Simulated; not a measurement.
# Cu, Cu34 slab: relaxing cell and atoms and relaxing the atoms

Aim: for Cu, Cu34 slab, 2 runs in a chain (relaxing cell and atoms and relaxing the atoms).

Computed with an electronic-structure code (DFT PBE, scalar-relativistic, plane waves, PAW, unless a step's input says otherwise).

**The experiment to reproduce.**

From “Multiple origins of extra electron diffractions in fcc metals”, 2023, arxiv:2311.10326, for a bulk crystal of Cu at 300 K: lattice constant a 3.615 Å.

The results are compared with them further down.

## Step 1: The structure to begin with

It takes space group Fm-3m (No. 225, cubic). The conventional cell has a = 3.615 Å, b = 3.615 Å, c = 3.615 Å, α = 90.00°, β = 90.00°, γ = 90.00°. Cu (site symmetry m-3m) is surrounded by 12 Cu at 2.56 Å.

Coordinates:

```cif
data_structure
_symmetry_space_group_name_H-M 'Fm-3m'
_symmetry_Int_Tables_number 225
_cell_length_a 3.6150
_cell_length_b 3.6150
_cell_length_c 3.6150
_cell_angle_alpha 90.000
_cell_angle_beta 90.000
_cell_angle_gamma 90.000
_cell_volume 47.24
loop_
_atom_site_label
_atom_site_type_symbol
_atom_site_symmetry_multiplicity
_atom_site_Wyckoff_symbol
_atom_site_fract_x
_atom_site_fract_y
_atom_site_fract_z
_atom_site_occupancy
Cu1 Cu 4 b 0.50000 0.50000 0.50000 1
```

## Step 2: Relaxing cell and atoms: Cu, no spin

Contents of input.yaml:

```yaml
crystal:
  lattice:
    - [0.0, 1.8075, 1.8075]
    - [1.8075, 0.0, 1.8075]
    - [1.8075, 1.8075, 0.0]
  atoms:
    - { symbol: Cu, position: [0.003, 0.003, 0.003] }
scf:
  occupations: { method: gaussian, width: 0.1 }
output:
  forces: true
  stress: true
kpoints:
  mp_grid: { grid: [26, 26, 26] }
hamiltonian:
  xc: pbe
relax:
  f_tol: 0.003
  cell: { stress_tol: 0.03 }
```

Run with:

```console
> dft run input.yaml --threads 8 --pin off --max-ram 20480MiB --backend cpu --events-out ev --progress --plain --runs-dir out
```

Log, shortened:

```text
Warning: RAYON_NUM_THREADS=8 ignored (pool sized by the plan → 8); use --threads N
[...]
Pseudopotentials: kind: paw
Pseudopotential: Cu, paw, valence charge 19, recommended cutoff 420 eV (normal), Cu.paw
Functional definition: PBE
[...]
Crystal: 1 atoms, lattice volume = 11.810 Å³
Basis set: ecut = 420 eV, 259 PW (Γ), exchange–correlation on 36×36×36 points (8 copies of the dense FFT grid, shifted against one another)
Bands: 14, of which v1, the nominal top of the filled ones, is band 10 counted from 1 (9 counted from 0)
Symmetry: 48 space group operations
Space group: Fm-3m (ITA 225), of the structure as read, at distance tolerance 2.3e-5 Å
k-points: 511 of 17576
[...]
SCF iter   1: F=—  HF=-6625.174730 eV  |F-HF|=—  |Δ(HF+E_count)|=         —  Δρ=9.26e-4  dr2=4.19e-5  ethr=1.77e-3  ⟨swp⟩=5.3  Hψ=35645  notcnv=0
[...]
relax step   1: F+E_penalty+E_count = -6625.17486196 eV  Δ(F+E_penalty+E_count) = +0.000e0 eV  max|allowed force component| = 0.000e0 eV/Å  Δτ_max = 0.0000 Å  P = +1.776 GPa  Ω = 11.810 Å³  (6 SCF iters, dr2 threshold 1.00e-7 eV, accepted)
[...]
relax step   3: F+E_penalty+E_count = -6625.17555150 eV  Δ(F+E_penalty+E_count) = -1.477e-4 eV  max|allowed force component| = 0.000e0 eV/Å  Δτ_max = 0.0000 Å  P = +0.021 GPa  Ω = 11.955 Å³  energy of the carried Pulay correction = -1.133e-4 eV  (6 SCF iters, dr2 threshold 1.00e-7 eV, accepted)
[...]
relax step   4: F+E_penalty+E_count = -6625.17565735 eV  Δ(F+E_penalty+E_count) = -1.059e-4 eV  max|allowed force component| = 0.000e0 eV/Å  Δτ_max = 0.0000 Å  P = +0.006 GPa  Ω = 11.955 Å³  stress off target by 6.24e-3 GPa  SCF on the basis re-selected at this cell (its energy is not [...]
SCF converged after 6 iterations
Free energy (F): -6625.175657 eV
[...]
E sigma→0 (E₀):  -6625.174970 eV
Entropy (-TS):   -0.001376 eV (-1.376 meV/atom)
Fermi energy:    16.526992 eV
[...]
--- Forces (eV/Å), atoms counted from 1 ---
  atom   1  Cu     0.00000000    -0.00000000     0.00000000
[...]
--- Stress (GPa, compression-positive) ---
        0.006245       0.000000       0.000000
        0.000000       0.006245       0.000000
        0.000000       0.000000       0.006245
  P = ⅓ Tr σ = 0.0062 GPa (0.062 kbar)
--- Relaxed structure (3 steps of the walk, 3 accepted, 1 SCFs on fresh bases) ---
  F+E_penalty+E_count = -6625.17565735 eV   max|allowed force component| = 0.000e0 eV/Å   (the final SCF, on the basis selected at the relaxed cell)
  cell:  # Å, volume = 11.9552 Å³
    - [-1.7485485667573346e-34, 1.8148576514422659, 1.8148576514422659]
    - [1.8148576514422659, -2.1098024823708307e-34, 1.8148576514422659]
    - [1.8148576514422659, 1.8148576514422659, -3.154751825054497e-35]
  atoms:
    - { symbol: Cu, position: [0.0030000000000000005, 0.0030000000000000005, 0.0030000000000000005] }
```

It took 5.5 s on 8 threads of Intel Xeon Platinum 8259CL at 2.50GHz (Skylake/Cascade Lake), shared host; peak memory 0.47 GiB.

Step by step:

| step | E - E(step 1) (eV/cell) | largest force component (eV/Å) | pressure (GPa) | volume (Å³) |
| --- | --- | --- | --- | --- |
| 1 | 0.0000 | 0.0000 | 1.78 | 11.81 |
| 2 | -0.0005 | 0.0000 | 0.89 | 11.88 |
| 3 | -0.0007 | 0.0000 | 0.02 | 11.96 |
| 4 | -0.0008 | 0.0000 | 0.01 | 11.96 |

Step 1 is the start. Step 4 repeats the geometry before it on a plane-wave basis chosen anew for that cell, so its energy need not be comparable with the rows above.

Lengths and angles in the start's conventional setting:

|  | before | after | change |
| --- | --- | --- | --- |
| a (Å) | 3.615 | 3.630 | +0.4 % |
| b (Å) | 3.615 | 3.630 | +0.4 % |
| c (Å) | 3.615 | 3.630 | +0.4 % |
| volume (Å³/atom) | 11.81 | 11.96 | +1.2 % |
| shortest distance (Å) | 2.556 | 2.567 | +0.4 % |
| space group (0.01 Å) | Fm-3m | Fm-3m | same |

Forces and stress were held to the start's 48 operations: a distortion of lower symmetry was not tested.

## Step 3: Relaxing the atoms: Cu34 slab

It takes the final geometry of step 2: a supercell is built; 14 Å of vacuum is added.

Contents of input.yaml:

```yaml
crystal:
  lattice:
    - [0.0, 0.0, 3.6297153029]
    - [1.8148576514, -7.2594306058, 1.8148576514]
    - [28.1008562136, 7.0252140534, 0.0]
  atoms:
    - { symbol: Cu, position: [0.0623529412, 0.8812941176, 0.6372213963] }
    - { symbol: Cu, position: [0.1505882353, 0.7048235294, 0.7132022359] }
    - { symbol: Cu, position: [0.5329411765, 0.9401176471, 0.698006068] }
    - { symbol: Cu, position: [0.0329411765, 0.9401176471, 0.4396712134] }
    - { symbol: Cu, position: [0.1211764706, 0.7636470588, 0.515652053] }
    - { symbol: Cu, position: [0.2094117647, 0.5871764706, 0.5916328926] }
    - { symbol: Cu, position: [0.2976470588, 0.4107058824, 0.6676137322] }
    - { symbol: Cu, position: [0.3858823529, 0.2342352941, 0.7435945718] }
    - { symbol: Cu, position: [0.5917647059, 0.8224705882, 0.5764367246] }
    - { symbol: Cu, position: [0.68, 0.646, 0.6524175642] }
    - { symbol: Cu, position: [0.7682352941, 0.4695294118, 0.7283984039] }
    - { symbol: Cu, position: [0.0917647059, 0.8224705882, 0.31810187] }
    - { symbol: Cu, position: [0.18, 0.646, 0.3940827096] }
    - { symbol: Cu, position: [0.2682352941, 0.4695294118, 0.4700635492] }
    - { symbol: Cu, position: [0.3564705882, 0.2930588235, 0.5460443888] }
    - { symbol: Cu, position: [0.4447058824, 0.1165882353, 0.6220252284] }
    - { symbol: Cu, position: [0.5623529412, 0.8812941176, 0.3788865417] }
    - { symbol: Cu, position: [0.6505882353, 0.7048235294, 0.4548673813] }
    - { symbol: Cu, position: [0.7388235294, 0.5283529412, 0.5308482209] }
    - { symbol: Cu, position: [0.8270588235, 0.3518823529, 0.6068290605] }
    - { symbol: Cu, position: [0.9152941176, 0.1754117647, 0.6828099001] }
    - { symbol: Cu, position: [0.2388235294, 0.5283529412, 0.2725133662] }
    - { symbol: Cu, position: [0.3270588235, 0.3518823529, 0.3484942058] }
    - { symbol: Cu, position: [0.4152941176, 0.1754117647, 0.4244750454] }
    - { symbol: Cu, position: [0.5035294118, 0.9989411765, 0.500455885] }
    - { symbol: Cu, position: [0.6211764706, 0.7636470588, 0.2573171983] }
    - { symbol: Cu, position: [0.7094117647, 0.5871764706, 0.3332980379] }
    - { symbol: Cu, position: [0.7976470588, 0.4107058824, 0.4092788775] }
    - { symbol: Cu, position: [0.8858823529, 0.2342352941, 0.4852597171] }
    - { symbol: Cu, position: [0.9741176471, 0.0577647059, 0.5612405567] }
    - { symbol: Cu, position: [0.0035294118, 0.9989411765, 0.2421210304] }
    - { symbol: Cu, position: [0.4741176471, 0.0577647059, 0.3029057021] }
    - { symbol: Cu, position: [0.8564705882, 0.2930588235, 0.2877095341] }
    - { symbol: Cu, position: [0.9447058824, 0.1165882353, 0.3636903737] }
scf:
  occupations: { method: gaussian, width: 0.1 }
output:
  forces: true
  stress: false
hamiltonian:
  xc: pbe
kpoints:
  mp_grid: { grid: [12, 12, 1] }
relax:
  f_tol: 0.005
```

Run with:

```console
> dft run input.yaml --threads 8 --pin off --max-ram 20480MiB --backend cpu --events-out ev --progress --plain --runs-dir out
```

Log, shortened:

```text
Warning: RAYON_NUM_THREADS=8 ignored (pool sized by the plan → 8); use --threads N
[...]
[... 3 set-up lines as earlier in the session ...]
[...]
Crystal: 34 atoms, lattice volume = 786.726 Å³
Basis set: ecut = 420 eV, 15311 PW (Γ), exchange–correlation on 50×108×400 points (8 copies of the dense FFT grid, shifted against one another)
Bands: 388, of which v1, the nominal top of the filled ones, is band 323 counted from 1 (322 counted from 0)
Symmetry: 4 space group operations
Space group: C2/m (ITA 12), of the structure as read, at distance tolerance 9.2e-5 Å
k-points: 43 of 144
[...]
SCF iter   1: F=—  HF=-225250.394718 eV  |F-HF|=—  |Δ(HF+E_count)|=         —  Δρ=2.53e-3  dr2=6.50e-1  ethr=1.77e-3  ⟨swp⟩=6.0  Hψ=64043  notcnv=0  defer=988
[...]
    - { symbol: Cu, position: [0.3285815033258962, 0.3488369933482078, 0.34802887127900106] }
    - { symbol: Cu, position: [0.4153105601127677, 0.17537887977446515, 0.42427797488395746] }
    - { symbol: Cu, position: [0.5034351507062764, 0.9991296985874474, 0.5002401686946146] }
    - { symbol: Cu, position: [0.6222854549405633, 0.7614290901188742, 0.2602471369254268] }
    - { symbol: Cu, position: [0.711686196017782, 0.5826276079644361, 0.33355114122534074] }
    - { symbol: Cu, position: [0.7982225496022719, 0.4095549007954567, 0.4094196811602277] }
    - { symbol: Cu, position: [0.8859766139996061, 0.2340467720007882, 0.48547543345832683] }
    - { symbol: Cu, position: [0.9741012045931151, 0.0577975908137703, 0.5614376272689837] }
    - { symbol: Cu, position: [0.008102169653702807, 0.9897956606925945, 0.24671230086570756] }
    - { symbol: Cu, position: [0.4714566057062904, 0.06308678858741963, 0.3013003135649315] }
    - { symbol: Cu, position: [0.8557718217174727, 0.29445635656505514, 0.2866094652054491] }
    - { symbol: Cu, position: [0.9452841704909402, 0.11543165901811996, 0.3633000842432557] }
```

Run time: 13 min. Hardware: 8 threads of Intel Xeon Platinum 8259CL at 2.50GHz (Skylake/Cascade Lake), shared host; peak memory 15 GiB.

The steps of the relaxation:

| step | E - E(step 1) (eV/cell) | largest force component (eV/Å) |
| --- | --- | --- |
| 1 | 0.0000 | 0.5232 |
| 2 | -0.0865 | 0.3201 |
| 3 | -0.1420 | 0.0560 |
| 4 | -0.1430 | 0.0299 |
| 5 | -0.1437 | 0.0037 |
| 6 | -0.1437 | 0.0037 |

Step 1 is the start.

## Step 4: The runs side by side

| step | system | k mesh | energy (eV) | gap on the mesh (eV) | time |
| --- | --- | --- | --- | --- | --- |
| 2 | Cu | 26×26×26 | -6625.175 | n/a | 5.5 s |
| 3 | Cu34 slab | 12×12×1 | -225250.507 | n/a | 13 min |

Totals of different systems or levels have different zeros; only balanced differences at one level mean anything.

| quantity | value |
| --- | --- |
| relaxed cell, step 2 (conventional) | a = 3.630 Å, b = 3.630 Å, c = 3.630 Å, α = 90.00°, β = 90.00°, γ = 90.00° |

**Reading.** Against the measured lattice constant a of Cu, 3.615 Å (300 K; quoted in “Multiple origins of extra electron diffractions in fcc metals”, 2023, arxiv:2311.10326), the calculated 3.630 Å is off by +0.4 %. That is the cell relaxed with PBE, without thermal expansion or zero-point motion.
